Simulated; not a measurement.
# YSi under changes of volume

One of the cells (21.708 Å³/atom); the others are scaled copies at fixed shape and fractional positions:

```
Y Si
1.0
     2.14330   -5.28377    0.00000
     2.14330    5.28377    0.00000
     0.00000    0.00000    3.83365
Y Si
2 2
Cartesian
  2.1433 -3.7977 0.9584
  2.1433 3.7977 2.8752
  2.1433 -0.7981 0.9584
  2.1433 0.7981 2.8752
```

The cell is a database's computed one.

```yaml
Program: an electronic-structure code
Functional: PBE
Potentials_or_basis: built-in PAW
Cutoff: "420 eV (not typed: the program's choice for these potentials)"
k_mesh: 7 × 7 × 7
Occupations: fermi-dirac, width 0.05 eV
Spin: spin-orbit coupling, no magnetisation
```

```csv
volume (Å³/atom),energy over the lowest point (meV/atom),pressure (GPa),largest force (eV/Å)
20.405,24.29,6.3,0.089
20.839,10.39,4.0,0.073
21.273,2.49,1.9,0.059
21.708,0.00,0.0,0.048
22.142,2.40,-1.7,0.056
22.576,?,?,?
23.010,20.00,-4.7,0.103
```

What does the run at 22.576 Å³/atom give?

Energy over the lowest point 9.21 meV/atom; pressure -3.3 GPa; largest force 0.080 eV/Å.

Worked out: A Birch-Murnaghan fit of order 3 (a polynomial in V^(-2/3)) to the other rows has its minimum at 21.70 Å³/atom with B0 = V·E''(V) = 90 GPa and B' = 4.1 at fixed shape and positions, which overstates the stiffness. It gives 9.21 meV/atom at 22.576 Å³/atom, against the run's 9.21, and -dE/dV = -3.3 GPa, against -3.3.

Energies are extrapolated to zero smearing.

Run times: 7 timed runs behind this (PBE single point with spin-orbit coupling; inputs of 4 atoms) took 31 to 64 s of wall time each (median 39 s), on 2 threads of AMD EPYC (Zen 3). Launch command: `dft run input.yaml --threads 2 --pin off --max-ram 5120MiB --backend cpu --events-out ev --progress --plain --runs-dir out`. The hosts were shared, and the program was a development build.
